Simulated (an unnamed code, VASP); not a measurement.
Given: the input of a run of VASP 6.6.1 on HfS2.

The input INCAR:

```
SYSTEM = HfS2
PREC     = Accurate       ! precision mode
ENCUT    = 520            ! plane-wave cutoff, eV
EDIFF    = 1E-7           ! SCF threshold, eV
ISMEAR   = 0              ! smearing method
SIGMA    = 0.011          ! smearing width, eV
LREAL    = .False.        ! projectors in reciprocal space
LASPH    = .True.         ! aspherical terms in the spheres
NELM     = 60             ! most SCF steps
ALGO     = Fast           ! electronic algorithm
ISIF     = 2              ! what is computed and relaxed
LWAVE    = .False.        ! write WAVECAR
LCHARG   = .True.         ! write CHGCAR
GGA      = PE             ! functional
LELF     = .True.         ! ELF
LVHAR    = .True.       
NBANDS   = 18             ! bands
```

Contents of KPOINTS:

```
regular mesh
0
Gamma
  8 8 5
  0 0 0
```

Contents of POSCAR:

```
HfS2
1.0
    3.6396641800      0.0000000000      0.0000000000
   -1.8198320900      3.1520416411      0.0000000000
    0.0000000000      0.0000000000      6.0555624700
Hf S
1 2
Direct
    0.0000000000      0.0000000000      0.0000000000
    0.3333333333      0.6666666667      0.2360479500
    0.6666666667      0.3333333333      0.7639520500
```

Potentials or basis: VASP PAW PBE potentials, release 64 (Hf_pv, S).

Command:

```console
$ cat potpaw_PBE.64/Hf_pv/POTCAR potpaw_PBE.64/S/POTCAR > POTCAR
$ mpirun -np 1 vasp_std > vasp.out
```

Question: Translate it to the unnamed code. Potentials there: unnamed-code PAW.

Answer: As run (the cutoff follows the program's own potentials):

File input.yaml:

```yaml
crystal:
  lattice:
    - [3.63966418, 0.0, 0.0]
    - [-1.81983209, 3.1520416411, 0.0]
    - [0.0, 0.0, 6.05556247]
  atoms:
    - { symbol: Hf, position: [0.0, 0.0, 0.0] }
    - { symbol: S, position: [0.3333333333, 0.6666666667, 0.23604795] }
    - { symbol: S, position: [0.6666666667, 0.3333333333, 0.76395205] }
hamiltonian:
  xc: pbe
  pseudopotentials: { kind: paw }
kpoints:
  mp_grid: { grid: [8, 8, 5] }
scf:
  occupations: { method: gaussian, width: 0.011 }
output:
  forces: true
  stress: true
  eigenvalues: true
```

Potentials or basis: unnamed-code PAW.

Command:

```console
$ dft run input.yaml --threads 2 --pin off --max-ram 5632MiB --backend cpu --events-out ev --progress --plain --runs-dir out
```

Both were run:

|  | VASP | unnamed code | unnamed code less VASP |
| --- | --- | --- | --- |
| gap on the k mesh at the Fermi level (eV) | 1.22 | 1.20 | -0.017 |
| least direct gap on the mesh (eV) | 1.93 | 1.92 | -0.011 |
| pressure (GPa) | 1.3 | 1.9 | +0.56 |
| largest component of the traceless stress (GPa) | 0.65 | 0.56 | -0.091 |
| rms of the force components (eV/Å) | 0.070 | 0.102 | +0.0315 |

Atom by atom the forces differ by 0.032 eV/Å (rms over components). With one functional, cell and mesh, what is left measures potentials, basis and numerics. The two sets of potentials don't hold the same shells in valence.

Caveats: spin-orbit coupling is left out, which moves the levels of the heavy elements; this functional lacks dispersion, which binds the layers, so the pressure and a relaxed spacing across them are unreliable; an odd mesh through Γ misses points on the zone boundary, where band edges often lie (VASP); odd divisions of the mesh miss points on the zone boundary, where band edges often lie, so the gap on the mesh can be too wide (unnamed code). As with any semilocal functional, this PBE gap is likely too small.

Cost of the runs:

- unnamed code: 8.5 s of wall time on 2 threads of an Intel Xeon at 2.5 GHz (Skylake/Cascade Lake), started by `dft run input.yaml --threads 2 --pin off --max-ram 5632MiB --backend cpu --events-out ev --progress --plain --runs-dir out`.

Each run was timed once on a host shared with other jobs, which can slow it. A time includes anything else that the run computed. The unnamed code was a development build. These times show the scale of the cost.
